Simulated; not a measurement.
# ZnS with Na replacing Zn: Gradients around a point defect

Defect: Na replacing Zn, cell charge -1, 32 atoms; a supercell of ZnS (wurtzite type, P6_3mc) built from an entry of the Crystallography Open Database (COD), with all atoms left at the host's positions.

```cif
data_NaZn15S16
_symmetry_space_group_name_H-M 'P3m1'
_symmetry_Int_Tables_number 156
_cell_length_a 7.6220
_cell_length_b 7.6220
_cell_length_c 12.4680
_cell_angle_alpha 90.000
_cell_angle_beta 90.000
_cell_angle_gamma 120.000
loop_
_atom_site_label
_atom_site_type_symbol
_atom_site_symmetry_multiplicity
_atom_site_Wyckoff_symbol
_atom_site_fract_x
_atom_site_fract_y
_atom_site_fract_z
Na Na 1 a 0.0000 0.0000 0.0000
Zn2 Zn 1 a 0.0000 0.0000 0.5000
Zn3 Zn 3 d 0.0000 0.5000 0.0000
Zn4 Zn 3 d 0.0000 0.5000 0.5000
Zn9 Zn 3 d 0.1667 0.8333 0.2500
Zn10 Zn 3 d 0.1667 0.8333 0.7500
Zn15 Zn 1 c 0.6667 0.3333 0.2500
Zn16 Zn 1 c 0.6667 0.3333 0.7500
S17 S 1 a 0.0000 0.0000 0.1925
S18 S 1 a 0.0000 0.0000 0.6925
S19 S 3 d 0.0000 0.5000 0.1925
S20 S 3 d 0.0000 0.5000 0.6925
S25 S 3 d 0.1667 0.8333 0.4425
S26 S 3 d 0.1667 0.8333 0.9425
S31 S 1 c 0.6667 0.3333 0.4425
S32 S 1 c 0.6667 0.3333 0.9425
```

One atom of each set is listed.

All values are calculated (DFT, PBE, plane waves and PAW, scalar-relativistic, 420 eV cutoff, Γ-centred 3×3×2 k-points, Fermi–Dirac smearing 0.01 eV, cell charge -1), not measured.

V_zz is the principal component of the electric field gradient with the largest magnitude, η = (V_xx − V_yy)/V_zz and C_Q = eQV_zz/h.

Moments used: Q(23Na) = 104.0 mb; Q(33S) = -69.40 mb; Q(67Zn) = 122.0 mb.

The last gradient column comes from a run on the pure host: its own cell of 4 atoms at the same lattice, PBE, 10×10×6 k-points, atoms as given. Small differences can come from the two k-meshes. The host run has forces up to 0.3 eV/Å, so its positions are off equilibrium and its gradients hang on them.

Q: What gradients do the nuclei at and around the defect feel?

A: The run is not spin-polarised.

```csv
site,atoms alike,distance (Å),to the next image (Å),V_zz (10²¹ V/m²),η,C_Q (MHz),V_zz (η) in the pure host
Na,1,0.00,7.62,0.74,0.00,1.87,Zn 1.82 (0.00)
S26,3,2.31,5.87,-10.24,0.07,17.2,-0.62 (0.00)
S17,1,2.40,7.99,-9.07,0.00,15.2,-0.62 (0.00)
Zn3,3,3.81,3.81,3.29,0.24,9.71,1.82 (0.00)
Zn9,3,3.82,6.60,2.40,0.50,7.09,1.82 (0.00)
Zn10,3,3.82,6.60,0.43,0.86,1.27,1.82 (0.00)
S18,1,3.83,8.53,-0.39,0.00,0.648,-0.62 (0.00)
S32,1,4.46,4.46,0.77,0.00,-1.30,-0.62 (0.00)
S19,3,4.50,4.50,-1.18,0.61,1.99,-0.62 (0.00)
Zn15,1,5.39,5.39,2.28,0.00,6.71,1.82 (0.00)
Zn16,1,5.39,5.39,1.38,0.00,4.08,1.82 (0.00)
S20,3,5.41,5.41,-0.55,0.79,0.923,-0.62 (0.00)
S31,1,7.06,7.06,-1.04,0.00,1.75,-0.62 (0.00)
Zn4,3,7.31,7.31,1.41,0.06,4.16,1.82 (0.00)
```

The nearest sites are listed, then the nearest (where missing) and the farthest of each element: 14 of 16 sites, with |V_zz| up to 1.42 on the others.

Against the pure host, among the host's own atoms, the gradient tensor moves most on S26 at 2.31 Å, by 10.48 along its most changed direction (V_zz from -0.62 to -10.24, now along another axis); on Zn4, the farthest listed (7.31 Å), it moves by 0.41. On S26 the largest value lies along another axis than in the host, so the two V_zz can't be compared directly. On S32 the defect's part outweighs the host's, and V_zz turns sign along the same axis.

The impurity has 4 S at 2.31–2.40 Å.

The defect repeats with the cell of 32 atoms, so it feels its images. Zn3, S32, S19, Zn15, Zn16, S20 and S31 and others lie about as near to a second image as to the first, so V_zz and η there (zeros too) aren't those beside a lone defect. A uniform background compensates the cell's charge. The neighbours have not yet relaxed around the defect (largest force 1.9 eV/Å), and relaxing can change the values around it severalfold. Where η is near 1 the sign of V_zz means little.

Time and hardware: of two timed runs behind this (inputs of 4 to 32 atoms), the shorter took 22 s of wall time and the longer 2.4 min, on one thread of Arm Neoverse N1 or Arm Neoverse V1. Launch command: `dft run input.yaml --threads 1 --pin off --max-ram 3072MiB --backend cpu --events-out ev --progress --plain --runs-dir out`. The machines were shared with other jobs. The program was a development build.
